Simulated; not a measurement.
**A plane-wave run on BaZn$_{2}$P$_{2}$**

Input file of the program:

```yaml
crystal:
  lattice:
    - [0.0, 3.991358, 0.0]
    - [3.991358, 0.0, 0.0]
    - [1.995679, 1.995679, -6.56851]
  atoms:
    - { symbol: Ba, position: [0.0, 0.0, 0.0] }
    - { symbol: P, position: [0.3607, 0.3607, 0.2786] }
    - { symbol: P, position: [0.6393, 0.6393, 0.7214] }
    - { symbol: Zn, position: [0.75, 0.25, 0.5] }
    - { symbol: Zn, position: [0.25, 0.75, 0.5] }
  symmetry: { tolerance: 0.0003 }
kpoints:
  mp_grid: { grid: [9, 9, 9], shift: [0, 0, 0] }
  band_path:
    path:
      - [0.0, 0.0, 0.0]
      - [0.5, 0.5, 0.5]
      - [0.5, 0.5, 0.25]
      - [0.0, 0.5, 0.0]
      - [0.0, 0.0, 0.0]
      - [0.0, 0.0, -0.5]
      - [0.0, 0.45384512, -0.27307744]
      - [0.0, 0.54615488, 0.27307744]
      - [0.0, 0.0, 0.0]
      - [0.5, 0.5, 0.5]
      - [0.45384512, 0.54615488, 0.5]
    npoints: 6
magnetization:
  spin_polarized: false
scf:
  occupations: { method: fermi_dirac }
  lower_state_search: "off"
  max_iter: 200
hamiltonian:
  pseudopotentials: { kind: paw }
  xc: pbe
basis:
  ecutwfc: 420
  fft_grid_basis: typed
output:
  forces: true
  stress: true
  eigenvalues: true
  bader: true
  populations: true
  elf: true
  write_potential: true
  volumetric_format: npy
  dos:
    e_range: [-12, 8]
    de: 0.05
    projected: { site_lists: { Ba: [Ba], P: [P], Zn: [Zn] } }
checkpoint:
  read: saved_state
```

The saved state is an earlier solution for the same cell, perhaps on another mesh. 

Excerpt of what it printed:

```
SCF iter   1: F=—  Δρ=6.63e-4  dr2=6.51e-4
SCF iter   2: F=—  Δρ=3.84e-4  dr2=2.22e-4
SCF iter   3: F=—  Δρ=2.68e-4  dr2=9.13e-5
SCF iter   4: F=—  Δρ=6.14e-5  dr2=6.78e-6
SCF iter   5: F=—  Δρ=1.27e-5  dr2=4.50e-7
SCF iter   6: F=-14102.3627 eV  Δρ=7.76e-6  dr2=9.46e-8
Free energy (F): -14102.3627 eV
Harris-Foulkes:  -14102.3627 eV  (|F-HF|=4.40e-8)
Internal energy: -14102.3551 eV  (E = F + TS)
E sigma→0 (E₀):  -14102.3589 eV
Entropy (-TS):   -0.0077 eV (-1.539 meV/atom)
Fermi energy:    9.6114 eV
--- Per-component energies (eV) ---
  E_band       = 63.6617
  E_kinetic    = 572.9239
  E_local      = -4605.0066  (includes V_loc(G=0)·N_el)
  E_nonlocal   = 1349.3978
  E_hartree    = 1975.0956
  E_xc         = -568.2202
  E_vxc        = -364.8513  (∫ρ·V_xc dr)
  E_paw        = -10016.9958  (= ΣΔE_a)
  E_vpaw       = -838.9775  (= ΣTr[D̂ρ^β])
  E_aug_tail   = -0.0007  (compensation charges beyond the density's cutoff)
  E_ewald      = -2809.5491
  E_smearing   = -0.0077  (= −TS)
--- Forces (eV/Å), atoms counted from 1 ---
  atom   1  Ba     0.0000     0.0000     0.0000
  atom   2  P      0.0000     0.0000     0.0988
  atom   3  P      0.0000     0.0000    -0.0988
  atom   4  Zn     0.0000     0.0000     0.0000
  atom   5  Zn     0.0000     0.0000     0.0000
--- Stress (GPa, compression-positive) ---
        1.8698       0.0000       0.0000
        0.0000       1.8698       0.0000
        0.0000       0.0000       1.6206
  P = ⅓ Tr σ = 1.7867 GPa (17.867 kbar)
--- Löwdin populations: 5 sites ---
  site symbol       q [e]
     0     Ba      8.3877
     1      P      6.5518
     2      P      6.5518
     3     Zn     10.8117
     4     Zn     10.8117
  spilling = 0.0201 (of n_electrons = 44.0000)
```

Total energies depend on the potentials used, so only differences within one code and one set of settings carry meaning.

Origin: a database entry at a rescaled volume.

Time and hardware: the run behind this (5 atoms in its input) took 52 s of wall time on one thread (processor not recorded). The program was a development build.
